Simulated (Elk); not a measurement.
BAs:

```
As B
1.0
     0.00000    2.38850    2.38850
     2.38850    0.00000    2.38850
     2.38850    2.38850    0.00000
As B
1 1
Direct
  0.75000 0.75000 0.75000
  0.00000 0.00000 0.00000
```

Base run:

* Program: Elk 11.2.3 (patched build)
* Functional: PBEsol
* Potentials or basis: APW+lo
* rgkmax: 8
* k mesh: 10 × 10 × 10
* Occupations: fermi-dirac, width 0.05 eV
* Spin: no spin polarisation

Its results: band gap on the k mesh 1.09 eV, indirect (least direct gap 3.25 eV).

Q: The run is repeated on the same cell with these changes: functional from PBEsol to PBE; tasks from [0, 21] to [0]. What comes out?

A: Band gap on the k mesh 1.19 eV, indirect (least direct gap 3.28 eV).

Not every run made on this cell is shown here.

Timing: of two timed runs behind this (inputs of 2 atoms), the shorter took 21 s of wall time and the longer 31 s, on 2 to 4 threads of Arm Neoverse V1 or Arm Neoverse V2. The hosts were shared, so the times are rough.
